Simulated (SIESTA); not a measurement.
Crystal: C.

```
C
1.0
     0.00000    1.78337    1.78337
     1.78337    0.00000    1.78337
     1.78337    1.78337    0.00000
C
2
Direct
  0.75000 0.75000 0.75000
  0.50000 0.50000 0.50000
```

This isn't the form of C at room conditions, which is graphite.

Base run:

- Program: SIESTA 5.4.2
- Functional: BLYP
- Potentials or basis: PseudoDojo 0.4 standard (PBE files)
- Basis: DZP (energy shift 0.003 Ry)
- Grid cutoff: 500 Ry
- Energy shift: 0.003 Ry
- k mesh: 13 × 13 × 13
- Occupations: fermi-dirac, width 0.05 eV
- Spin: no spin polarisation

Its results: band gap on the k mesh 4.53 eV, indirect (least direct gap 5.80 eV); pressure 24.8 GPa.

Problem. After a change of settings the same cell gave: band gap on the k mesh 4.73 eV, indirect (least direct gap 5.90 eV); pressure 30.7 GPa. Which change was it?
A. functional from BLYP to RPBE
B. functional from BLYP to vdW-DF2
C. functional from BLYP to VV10
D. functional from BLYP to vdW-DF-cx

Solution. B.

Caveats: the potentials were made for another functional, which shifts forces and pressure; the basis of atomic orbitals isn't converged, which shifts pressures, moduli and gaps; so large a pressure means that the cell lies far from this level's equilibrium, or that cutoff or potentials fall short (some runs); the pressure on the cell as given is tens of GPa (some runs).

Runs at the PBE level aren't shown here.

Run times: 9 timed runs behind this (inputs of 2 atoms) needed 36 to 88 s of wall time each (median 41 s), on one thread of various AMD EPYC, Arm Neoverse and Intel Xeon processors. For example: BLYP band structure, 36 s; vdW-DF2 band structure, 41 s; vdW-DF band structure, 42 s; RPBE band structure, 75 s. Each time covers all that its run computed. The hosts were shared with other jobs, which can slow a run.
